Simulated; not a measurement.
Set up this calculation, as the native input.

```yaml
Task: Born charges and dielectric tensor
Functional: LDA
Potentials_or_basis: all-electron PAW datasets made for the crystal
Cutoff: 200 eV (chosen from the basis error)
k_mesh: 6 × 6 × 6
Occupations: fixed
Spin: no spin polarisation
```

Crystal: CsI.

```xyz
2
Lattice="4.5667 0.0000 0.0000 0.0000 4.5667 0.0000 0.0000 0.0000 4.5667" Properties=species:S:1:pos:R:3 pbc="T T T"
Cs    0.0000    0.0000    0.0000
I     2.2833    2.2833    2.2833
```

These files were run (other wordings do the same):

input.yaml

```yaml
crystal:
  lattice:
    - [4.5667, 0.0, 0.0]
    - [0.0, 4.5667, 0.0]
    - [0.0, 0.0, 4.5667]
  atoms:
    - { symbol: Cs, position: [0.0, 0.0, 0.0] }
    - { symbol: I, position: [0.5, 0.5, 0.5] }
kpoints:
  mp_grid: { grid: [6, 6, 6] }
scf:
  occupations: { method: fixed }
hamiltonian:
  xc: lda
  pseudopotentials: { kind: all_electron, datasets: crystal }
output: {}
dielectric: {}
```

Potentials or basis: all-electron PAW datasets made for the crystal.

Launch:

```sh
$ dft run input.yaml --threads 1 --pin off --max-ram 3072MiB --backend cpu --events-out ev --progress --plain --runs-dir out
```

Results of the run:

The band gap on the k mesh is 3.53 eV, indirect (least direct gap 3.62 eV). The electronic dielectric tensor (diagonal) is 3.42 and the born charges (mean of the diagonal) is Cs +1.32; I -1.32 e.

Caveat: the program warned that the printed levels may be off, so bands, gaps and densities of states are rough; spin-orbit coupling is left out, which moves the levels of the heavy elements.

It took 2 min on 1 thread of Intel(R) Xeon(R) Processor @ 2.50GHz (Skylake/Cascade Lake) (shared host), peak memory 0.9 GiB.
